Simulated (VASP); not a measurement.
# TiSe2 in VASP: further runs

Runs on TiSe2. Level: LDA. Tasks: single point.

The COD entry that gives the cell may itself be a prediction, so a difference from it is no test against experiment.

All numbers are computed with VASP 6.6.1; they aren't measurements. Logs are shortened: lines on timing, memory, paths and dates and some standing lists are left out, and cuts for length are marked.

## 1. The structure

The cell holds a slab with vacuum, 3 atoms: a = 3.536 Å, b = 3.536 Å, c = 9.064 Å, α = 90.00°, β = 90.00°, γ = 120.00°.

## 2. Single point, LDA

Input file INCAR:

```
SYSTEM = TiSe2
  PREC = Accurate
  ENCUT = 400
  EDIFF = 1E-7
  ISMEAR = 0
  SIGMA = 0.05
  LREAL = .FALSE.
  LASPH = .TRUE.
  NELM = 120
  ALGO = Normal
  ISIF = 2
  LWAVE = .FALSE.
  LCHARG = .FALSE.
  LDIPOL = .TRUE.
  IDIPOL = 3
  DIPOL = 0.5 0.5 0.500
  NBANDS = 23
  LVHAR = .TRUE.
  LVACPOTAV = .TRUE.
```

Input file KPOINTS:

```
Automatic mesh
0
G
  6 6 1
  0 0 0
```

Input file POSCAR:

```
TiSe2
1.0
    3.5360000000      0.0000000000      0.0000000000
   -1.7680000000      3.0622658300      0.0000000000
    0.0000000000      0.0000000000      9.0644416000
Se Ti
2 1
Direct
    0.6666666667      0.3333333333      0.3309635753
    0.3333333333      0.6666666667      0.6690364247
    0.0000000000      0.0000000000      0.5000000000
```

Potentials or basis: VASP PAW LDA potentials, release 64 (Se, Ti_sv).

Run with:

```
cat potpaw_LDA.64/Se/POTCAR potpaw_LDA.64/Ti_sv/POTCAR > POTCAR
mpirun -np 1 vasp_std > vasp.out
```

OUTCAR:

```text
SYSTEM = TiSe2
   PREC = Accurate
   ENCUT = 400
   EDIFF = 1E-7
   ISMEAR = 0
   LREAL = .FALSE.
   LASPH = .TRUE.
   NELM = 120
   ISIF = 2

 Found      7 irreducible k-points:

 Following reciprocal coordinates:
            Coordinates               Weight
  0.000000  0.000000  0.000000      1.000000
  0.166667  0.000000  0.000000      6.000000
  0.333333  0.000000  0.000000      6.000000
  0.500000  0.000000  0.000000      3.000000
  0.166667  0.166667  0.000000      6.000000
  0.333333  0.166667  0.000000     12.000000
   k-points           NKPTS =      7   k-points in BZ     NKDIM =      7   number of bands    NBANDS=     23
   number of dos      NEDOS =    301   number of ions     NIONS =      3
   total plane-waves  NPLWV =  34560
   dimension x,y,z NGX =    24 NGY =   24 NGZ =   60
   dimension x,y,z NGXF=    48 NGYF=   48 NGZF=  120
   ions per type =               2   1
   NGX,Y,Z   is equivalent  to a cutoff of  11.28, 11.28, 11.00 a.u.
   NGXF,Y,Z  is equivalent  to a cutoff of  22.57, 22.57, 22.01 a.u.
 SYSTEM =  TiSe2
   PREC   = accura    normal or accurate (medium, high low for compatibility)
   ISTART =      0    job   : 0-new  1-cont  2-samecut
   ICHARG =      2    charge: 1-file 2-atom 10-const
   ISPIN  =      1    spin polarized calculation?
   LNONCOLLINEAR =      F non collinear calculations
   LSORBIT =      F    spin-orbit coupling
   LASPH  =      T    aspherical Exc in radial PAW
   ENCUT  =  400.0 eV  29.40 Ry    5.42 a.u.   5.77  5.77 14.78*2*pi/ulx,y,z
   NELM   =    120;   NELMIN=  2; NELMDL= -5     # of ELM steps
   EDIFF  = 0.1E-06   stopping-criterion for ELM
   LREAL  =      F    real-space projection
   EDIFFG = 0.1E-05   stopping-criterion for IOM
   NSW    =      0    number of steps for IOM
   IBRION =     -1    ionic relax: 0-MD 1-quasi-New 2-CG
   NFREE  =      0    steps in history (QN), initial steepest desc. (CG)
   ISIF   =      2    stress and relaxation
   ISYM   =      2    0-nonsym 1-usesym 2-fastsym
   POTIM  = 0.5000    time-step for ionic-motion
   TEBEG  =    0.0;   TEEND  =   0.0 temperature during run
   PSTRESS=    0.0 pullay stress
   NELECT =      24.0000    total number of electrons
   NUPDOWN=      -1.0000    fix difference up-down
   EMIN   =  10.00;   EMAX   =-10.00  energy-range for DOS
   EFERMI =   0.00;   METHOD = LEGACY
   ISMEAR =     0;   SIGMA  =   0.05  broadening in eV -4-tet -1-fermi 0-gaus
   EFERMI_NEDOS =   21; number of points for ismear=-14 and -15
   IALGO  =     38    algorithm
   IMIX   =      4    mixing-type and parameters
     AMIX     =   0.40;   BMIX     =  1.00
     AMIX_MAG =   1.60;   BMIX_MAG =  1.00
  volume/ion in A,a.u.               =      32.72       220.79
  Fermi-wavevector in a.u.,A,eV,Ry     =   1.023717  1.934544 14.258853  1.047996
  Thomas-Fermi vector in A             =   2.157465
   LORBIT       =      0    0 simple, 1 ext, 2 COOP (PROOUT), +10 PAW based schemes
   GGA     = CA    functional components
   LHFCALC =     F    Hartree Fock is set to
   AEXX    =    0.0000 exact exchange contribution
   IVDW    =     0    specifies the selected vdW correction
   LEPSILON=     F    determine dielectric tensor
   LRPA    =     F    only Hartree local field effects (RPA)
 non-spin polarized calculation
 Gauss-broadening in eV      SIGMA  =   0.05
  energy-cutoff  :      400.00
  volume of cell :       98.15
 maximum number of plane-waves:      1794
 NGX is ok and might be reduce to    24
   NGX = 11   NGY = 11   NGZ = 29

 dipolmoment           0.000000      0.000000     -0.000000 electrons x Angstroem

 number of electron      24.0000011 magnetization

 dipolmoment           0.000000      0.000000      0.000000 electrons x Angstroem

 Free energy of the ion-electron system (eV)
  ---------------------------------------------------
  ext. energy  EPLUGINS =         0.00000000
  ---------------------------------------------------
  free energy    TOTEN  =       -20.05359057 eV

  energy without entropy =      -20.05143624  energy(sigma->0) =      -20.05251341

 E-fermi :   1.2031     XC(G=0):  -7.6764

 val. band max:        1.1879678605   @ k =   0.5000   0.0000   0.0000
 cond. band min:       1.3266053172   @ k =   0.3333   0.0000   0.0000
 fundamental gap:      0.1386374567
 Fermi energy:         1.2031497402

 k-point     1 :       0.0000    0.0000    0.0000
  band No.  band energies     occupation
      1     -55.6703      2.00000
      2     -32.3006      2.00000
      3     -32.2723      2.00000
      4     -32.2723      2.00000
      5     -12.4067      2.00000
      6     -11.4580      2.00000
      7      -3.2532      2.00000
      8      -0.9878      2.00000
      9      -0.9878      2.00000
     10      -0.0768      2.00000
     11       1.6426      0.00000
     12       1.6426      0.00000
     13       1.7214      0.00000
     14       1.7214      0.00000
     15       1.9933      0.00000
     16       4.7968      0.00000
     17       4.7968      0.00000
     18       5.5409      0.00000
     19       7.1722      0.00000
     20       8.7992      0.00000
     21       9.7236      0.00000
     22      10.7342      0.00000
     23      10.7342      0.00000

 k-point     2 :       0.1667    0.0000    0.0000
  band No.  band energies     occupation
      1     -55.6685      2.00000
      2     -32.2964      2.00000
      3     -32.2947      2.00000
      4     -32.2775      2.00000
      5     -12.1255      2.00000
      6     -11.3343      2.00000
      7      -2.9017      2.00000
      8      -1.8240      2.00000
      9      -0.9183      2.00000
     10      -0.3571      2.00000
     11       0.4036      2.00000
     12       0.6743      2.00000
     13       1.6734      0.00000
     14       2.5159      0.00000
     15       2.5402      0.00000
     16       3.8768      0.00000
     17       4.5829      0.00000
     18       6.2457      0.00000
     19       8.5023      0.00000
     20       9.3559      0.00000
     21       9.7280      0.00000
     22      10.7101      0.00000
     23      11.5210      0.00000

 k-point     3 :       0.3333    0.0000    0.0000
  band No.  band energies     occupation
      1     -55.6645      2.00000
      2     -32.3413      2.00000
      3     -32.2880      2.00000
      4     -32.2856      2.00000
      5     -11.4629      2.00000
      6     -11.0672      2.00000
      7      -2.9556      2.00000
      8      -2.4800      2.00000
      9      -1.8439      2.00000
     10      -0.9561      2.00000
     11      -0.1357      2.00000
     12       0.1920      2.00000
     13       1.3266      0.00048
     14       2.6155      0.00000
     15       2.8249      0.00000
     16       4.2604      0.00000
     17       4.5846      0.00000
     18       7.0509      0.00000
     19       7.9239      0.00000
     20       8.2264      0.00000
     21       9.2137      0.00000
     22      10.3406      0.00000
     23      11.7414      0.00000

 k-point     4 :       0.5000    0.0000    0.0000
  band No.  band energies     occupation
      1     -55.6624      2.00000
      2     -32.3641      2.00000
      3     -32.2932      2.00000
      4     -32.2805      2.00000
      5     -11.0501      2.00000
      6     -10.9260      2.00000
      7      -3.8185      2.00000
      8      -2.7928      2.00000
      9      -1.3997      2.00000
     10      -1.0808      2.00000
     11      -0.6066      2.00000
     12       0.1678      2.00000
     13       1.1880      1.33237
     14       2.5340      0.00000
     15       2.8933      0.00000
     16       4.6724      0.00000
     17       4.8542      0.00000
     18       6.9927      0.00000
     19       7.0452      0.00000
     20       8.5894      0.00000
     21       8.9172      0.00000
     22       9.6701      0.00000
     23      10.6672      0.00000

 k-point     5 :       0.1667    0.1667    0.0000
  band No.  band energies     occupation
      1     -55.6654      2.00000
      2     -32.3254      2.00000
      3     -32.2909      2.00000
      4     -32.2871      2.00000
      5     -11.6469      2.00000
      6     -11.1369      2.00000
      7      -2.4255      2.00000
      8      -2.3935      2.00000
      9      -1.7656      2.00000
     10      -0.9173      2.00000
     11      -0.5412      2.00000
     12       0.2718      2.00000
     13       1.8655      0.00000
     14       2.4502      0.00000
     15       2.8328      0.00000
     16       3.8243      0.00000
     17       4.3366      0.00000
     18       7.0782      0.00000
     19       9.0651      0.00000
     20       9.5571      0.00000
     21       9.9891      0.00000
     22      10.2970      0.00000
     23      10.3944      0.00000

 k-point     6 :       0.3333    0.1667    0.0000
  band No.  band energies     occupation
      1     -55.6624      2.00000
      2     -32.3521      2.00000
      3     -32.3052      2.00000
      4     -32.2806      2.00000
      5     -11.0668      2.00000
      6     -10.9248      2.00000
      7      -3.3182      2.00000
      8      -2.7040      2.00000
      9      -1.4967      2.00000
     10      -1.2959      2.00000
     11      -1.0042      2.00000
     12      -0.5183      2.00000
     13       1.9276      0.00000
     14       2.5764      0.00000
     15       2.7765      0.00000
     16       3.9196      0.00000
     17       4.7394      0.00000
     18       7.6567      0.00000
     19       8.3590      0.00000
     20       8.6962      0.00000
     21       9.9316      0.00000
     22       9.9945      0.00000
     23      10.3784      0.00000

 [... further k-points ...]
[... 5 lines left out ...]
  --------------------------------------------------------------------------------------
  -------------------------------------------------------------------------------------
  Total       -2.1614436     -2.1614436     -1.0240975      0.0000000     -0.0000000      0.0000000
  in kB      -35.2824139    -35.2824139    -16.7168982      0.0000000     -0.0000000      0.0000000
  external PRESSURE =     -29.0939087 kB  Pullay stress =       0.0000000 kB

 VOLUME and BASIS-vectors are now :
 -----------------------------------------------------------------------------
  energy-cutoff  :      400.00
  volume of cell :       98.15
      direct lattice vectors                 reciprocal lattice vectors
     3.536000000  0.000000000  0.000000000     0.282805430  0.163277791  0.000000000
    -1.768000000  3.062265830  0.000000000     0.000000000  0.326555582  0.000000000
     0.000000000  0.000000000  9.064441600     0.000000000  0.000000000  0.110321192

 POSITION                                       TOTAL-FORCE (eV/Angst)
 -----------------------------------------------------------------------------------
      1.76800      1.02076      3.00000         0.000000     -0.000000      0.332843
     -0.00000      2.04151      6.06444        -0.000000      0.000000     -0.332843
      0.00000      0.00000      4.53222         0.000000      0.000000     -0.000000
 -----------------------------------------------------------------------------------
    total drift:                               -0.000000     -0.000000      0.000000

  FREE ENERGIE OF THE ION-ELECTRON SYSTEM (eV)
  ---------------------------------------------------
  free  energy   TOTEN  =       -20.0535905716 eV

  energy  without entropy=      -20.0514362419  energy(sigma->0) =      -20.05251341
```

It took 12 s on 1 thread of AMD EPYC 7R13 (Zen 3), shared host; peak memory 0.12 GiB.

The run converged, but some of its settings lie outside the range that counts as converged, so its numbers aren't taken as properties of the slab.

Results:

```yaml
Free_energy: -20.0536 eV
Largest_force: 0.333 eV/Å
Band_gap_on_the_k_mesh: none (metal or under the smearing width)
```

## 3. Single point, LDA

INCAR is that of step 2.

Input file KPOINTS:

```
Automatic mesh
0
G
  7 7 1
  0 0 0
```

POSCAR is that of step 2.

Potentials or basis: VASP PAW LDA potentials, release 64 (Se, Ti_sv).

Run with:

```
cat potpaw_LDA.64/Se/POTCAR potpaw_LDA.64/Ti_sv/POTCAR > POTCAR
mpirun -np 1 vasp_std > vasp.out
```

OUTCAR:

```text
SYSTEM = TiSe2
   PREC = Accurate
   ENCUT = 400
   EDIFF = 1E-7
   ISMEAR = 0
   LREAL = .FALSE.
   LASPH = .TRUE.
   NELM = 120
   ISIF = 2

 Found      8 irreducible k-points:

 Following reciprocal coordinates:
            Coordinates               Weight
  0.000000  0.000000  0.000000      1.000000
  0.142857  0.000000  0.000000      6.000000
  0.285714  0.000000  0.000000      6.000000
  0.428571  0.000000  0.000000      6.000000
  0.142857  0.142857  0.000000      6.000000
  0.285714  0.142857  0.000000     12.000000
   k-points           NKPTS =      8   k-points in BZ     NKDIM =      8   number of bands    NBANDS=     23
   number of dos      NEDOS =    301   number of ions     NIONS =      3
   total plane-waves  NPLWV =  34560
   dimension x,y,z NGX =    24 NGY =   24 NGZ =   60
   dimension x,y,z NGXF=    48 NGYF=   48 NGZF=  120
   ions per type =               2   1
   NGX,Y,Z   is equivalent  to a cutoff of  11.28, 11.28, 11.00 a.u.
   NGXF,Y,Z  is equivalent  to a cutoff of  22.57, 22.57, 22.01 a.u.
 SYSTEM =  TiSe2
   PREC   = accura    normal or accurate (medium, high low for compatibility)
   ISTART =      0    job   : 0-new  1-cont  2-samecut
   ICHARG =      2    charge: 1-file 2-atom 10-const
   ISPIN  =      1    spin polarized calculation?
   LNONCOLLINEAR =      F non collinear calculations
   LSORBIT =      F    spin-orbit coupling
[... 52 lines left out ...]
  ---------------------------------------------------
  free energy    TOTEN  =       -20.05959395 eV

  energy without entropy =      -20.05644574  energy(sigma->0) =      -20.05801985

 E-fermi :   1.1994     XC(G=0):  -7.6762

 val. band max:        0.8002596874   @ k =   0.1429   0.0000   0.0000
 cond. band min:       1.2146451444   @ k =   0.4286   0.0000   0.0000
 fundamental gap:      0.4143854570
 Fermi energy:         1.1994166345

 k-point     1 :       0.0000    0.0000    0.0000
  band No.  band energies     occupation
      1     -55.6762      2.00000
      2     -32.3075      2.00000
      3     -32.2771      2.00000
      4     -32.2771      2.00000
      5     -12.4032      2.00000
      6     -11.4544      2.00000
[... 145 lines left out ...]
     22      10.1970      0.00000
     23      10.6136      0.00000

 [... further k-points ...]
[... 5 lines left out ...]
  --------------------------------------------------------------------------------------
  -------------------------------------------------------------------------------------
  Total       -2.1182743     -2.1182743     -1.0865253      0.0000000      0.0000000     -0.0000000
  in kB      -34.5777386    -34.5777386    -17.7359403      0.0000000      0.0000000     -0.0000000
  external PRESSURE =     -28.9638058 kB  Pullay stress =       0.0000000 kB

 VOLUME and BASIS-vectors are now :
 -----------------------------------------------------------------------------
  energy-cutoff  :      400.00
  volume of cell :       98.15
      direct lattice vectors                 reciprocal lattice vectors
     3.536000000  0.000000000  0.000000000     0.282805430  0.163277791  0.000000000
    -1.768000000  3.062265830  0.000000000     0.000000000  0.326555582  0.000000000
     0.000000000  0.000000000  9.064441600     0.000000000  0.000000000  0.110321192

 POSITION                                       TOTAL-FORCE (eV/Angst)
 -----------------------------------------------------------------------------------
      1.76800      1.02076      3.00000         0.000000     -0.000000      0.352050
     -0.00000      2.04151      6.06444        -0.000000      0.000000     -0.352050
      0.00000      0.00000      4.53222        -0.000000      0.000000      0.000000
 -----------------------------------------------------------------------------------
    total drift:                               -0.000000     -0.000000      0.000000

  FREE ENERGIE OF THE ION-ELECTRON SYSTEM (eV)
  ---------------------------------------------------
  free  energy   TOTEN  =       -20.0595939508 eV

  energy  without entropy=      -20.0564457400  energy(sigma->0) =      -20.05801985
```

Wall time 14 s (1 thread of AMD EPYC 7R13 (Zen 3), shared host); peak memory 0.12 GiB.

The run converged, but some of its settings lie outside the range that counts as converged, so its numbers aren't taken as properties of the slab.

Results:

```
Free energy            : -20.0596 eV
Largest force          : 0.352 eV/Å
Band gap on the k mesh : none (metal or under the smearing width)
```

## 4. Single point, LDA

This run uses another cell than the first one, of 47.15 Å³/atom, 1.441 times its volume.

INCAR is that of step 3.

Input file KPOINTS:

```
Automatic mesh
0
G
  6 6 1
  0 0 0
```

Input file POSCAR:

```
TiSe2
1.0
    3.5360000000      0.0000000000      0.0000000000
   -1.7680000000      3.0622658300      0.0000000000
    0.0000000000      0.0000000000     13.0644416000
Se Ti
2 1
Direct
    0.6666666667      0.3333333333      0.3827182327
    0.3333333333      0.6666666667      0.6172817673
    0.0000000000      0.0000000000      0.5000000000
```

Run with:

```
cat potpaw_LDA.64/Se/POTCAR potpaw_LDA.64/Ti_sv/POTCAR > POTCAR
mpirun -np 1 vasp_std > vasp.out
```

Wall time 19 s (1 thread of AMD EPYC 7R13 (Zen 3), shared host); peak memory 0.14 GiB.

The run converged, but some of its settings lie outside the range that counts as converged, so its numbers aren't taken as properties of the slab.

What came out:

- Free energy: -20.0646 eV
- Largest force: 0.330 eV/Å
- Band gap on the k mesh: none (metal or under the smearing width)
- Work function of the upper face: 5.63 eV
- Work function of the lower face: 5.63 eV

## 5. Single point, LDA

This run uses another cell than the first one, of 54.37 Å³/atom, 1.662 times its volume.

INCAR is that of step 4.

KPOINTS is that of step 4.

Input file POSCAR:

```
TiSe2
1.0
    3.5360000000      0.0000000000      0.0000000000
   -1.7680000000      3.0622658300      0.0000000000
    0.0000000000      0.0000000000     15.0644416000
Se Ti
2 1
Direct
    0.6666666667      0.3333333333      0.3982889084
    0.3333333333      0.6666666667      0.6017110916
    0.0000000000      0.0000000000      0.5000000000
```

Run with:

```
cat potpaw_LDA.64/Se/POTCAR potpaw_LDA.64/Ti_sv/POTCAR > POTCAR
mpirun -np 1 vasp_std > vasp.out
```

Run time: 25 s. Hardware: 1 thread of AMD EPYC 7R13 (Zen 3), shared host; peak memory 0.15 GiB.

These settings aren't checked as converged: the numbers below hold their error.

What came out:

| Quantity | Value |
| --- | --- |
| Free energy | -20.0651 eV |
| Largest force | 0.330 eV/Å |
| Band gap on the k mesh | none (metal or under the smearing width) |
| Work function of the upper face | 5.63 eV |
| Work function of the lower face | 5.63 eV |

## 6. Single point, LDA

This run uses another cell than the first one, of 47.15 Å³/atom, 1.441 times its volume.

INCAR is that of step 5.

Input file KPOINTS:

```
Automatic mesh
0
G
  7 7 1
  0 0 0
```

Input file POSCAR:

```
TiSe2
1.0
    3.5360000000      0.0000000000      0.0000000000
   -1.7680000000      3.0622658300      0.0000000000
    0.0000000000      0.0000000000     13.0644416000
Se Ti
2 1
Direct
    0.6666666667      0.3333333333      0.3827182327
    0.3333333333      0.6666666667      0.6172817673
    0.0000000000      0.0000000000      0.5000000000
```

Potentials or basis: VASP PAW LDA potentials, release 64 (Se, Ti_sv).

Run with:

```
cat potpaw_LDA.64/Se/POTCAR potpaw_LDA.64/Ti_sv/POTCAR > POTCAR
mpirun -np 1 vasp_std > vasp.out
```

Run time: 21 s. Hardware: 1 thread of AMD EPYC 7R13 (Zen 3), shared host; peak memory 0.14 GiB.

The run converged, but some of its settings lie outside the range that counts as converged, so its numbers aren't taken as properties of the slab.

What came out:

```
Free energy                     : -20.0709 eV
Largest force                   : 0.349 eV/Å
Band gap on the k mesh          : none (metal or under the smearing width)
Work function of the upper face : 5.63 eV
Work function of the lower face : 5.63 eV
```

## 7. For comparison

An earlier run on the cell as given: functional PBE; potentials or basis VASP PAW PBE potentials, release 64 (Se, Ti_sv); cutoff 520 eV; k mesh 9 × 9 × 5; occupations fermi-dirac, width 0.05 eV; no spin polarisation.

- Pressure: 1.6 GPa
- Largest force: 0.089 eV/Å
- Band gap on the k mesh: none (metal or under the smearing width)
